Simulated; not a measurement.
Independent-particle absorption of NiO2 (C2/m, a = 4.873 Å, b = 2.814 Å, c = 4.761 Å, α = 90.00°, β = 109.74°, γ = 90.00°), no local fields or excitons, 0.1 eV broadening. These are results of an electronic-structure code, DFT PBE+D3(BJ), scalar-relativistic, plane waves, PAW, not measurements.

Settings: cutoff 420 eV, Γ-centred mesh 12×12×6 on the computed 3-atom cell, Gaussian smearing of 0.02 eV; no spin polarisation. The spectrum is summed on a 18×18×9 mesh.

```yaml
crystal:
  lattice:
    - [2.43665, -1.40682, -0.00038]
    - [2.43665, 1.40682, -0.00038]
    - [-1.60732, 0.00000, 4.48146]
  atoms:
    - { symbol: Ni, position: [0.00000, 0.00000, 0.00000] }
    - { symbol: O, position: [0.73597, 0.73597, 0.21012] }
    - { symbol: O, position: [0.26403, 0.26403, 0.78988] }
```

```json
{"photon energy (eV)": "0.0", "ε2,xx": "0.00"}
{"photon energy (eV)": "0.4", "ε2,xx": "0.00"}
{"photon energy (eV)": "0.8", "ε2,xx": "0.00"}
{"photon energy (eV)": "1.2", "ε2,xx": "0.47"}
{"photon energy (eV)": "1.6", "ε2,xx": "7.21"}
{"photon energy (eV)": "2.0", "ε2,xx": "29.27"}
{"photon energy (eV)": "2.4", "ε2,xx": "31.08"}
{"photon energy (eV)": "2.8", "ε2,xx": "23.84"}
{"photon energy (eV)": "3.2", "ε2,xx": "13.04"}
{"photon energy (eV)": "3.6", "ε2,xx": "7.57"}
{"photon energy (eV)": "4.0", "ε2,xx": "12.08"}
{"photon energy (eV)": "4.4", "ε2,xx": "5.52"}
{"photon energy (eV)": "4.8", "ε2,xx": "4.92"}
{"photon energy (eV)": "5.2", "ε2,xx": "4.85"}
{"photon energy (eV)": "5.6", "ε2,xx": "2.62"}
{"photon energy (eV)": "6.0", "ε2,xx": "2.41"}
{"photon energy (eV)": "6.4", "ε2,xx": "1.63"}
{"photon energy (eV)": "6.8", "ε2,xx": "2.34"}
{"photon energy (eV)": "7.2", "ε2,xx": "1.68"}
{"photon energy (eV)": "7.6", "ε2,xx": "0.41"}
{"photon energy (eV)": "8.0", "ε2,xx": "0.06"}
{"photon energy (eV)": "8.4", "ε2,xx": "0.03"}
{"photon energy (eV)": "8.8", "ε2,xx": "0.12"}
{"photon energy (eV)": "9.2", "ε2,xx": "0.52"}
{"photon energy (eV)": "9.6", "ε2,xx": "0.57"}
{"photon energy (eV)": "10.0", "ε2,xx": "0.57"}
{"photon energy (eV)": "10.4", "ε2,xx": "0.56"}
{"photon energy (eV)": "10.8", "ε2,xx": "0.57"}
{"photon energy (eV)": "11.2", "ε2,xx": "0.53"}
{"photon energy (eV)": "11.6", "ε2,xx": "0.52"}
{"photon energy (eV)": "12.0", "ε2,xx": "0.65"}
{"photon energy (eV)": "12.4", "ε2,xx": "0.84"}
{"photon energy (eV)": "12.8", "ε2,xx": "0.95"}
{"photon energy (eV)": "13.2", "ε2,xx": "1.06"}
{"photon energy (eV)": "13.6", "ε2,xx": "1.06"}
{"photon energy (eV)": "14.0", "ε2,xx": "1.17"}
```

The strongest peak lies near 2.2 eV. ε∞ (xx, yy, zz) = 16.8, 16.8, 8.7.

Run time: the run behind this (3 atoms in its input) took 3.4 min of wall time on one thread (processor not recorded). The program was a development build.
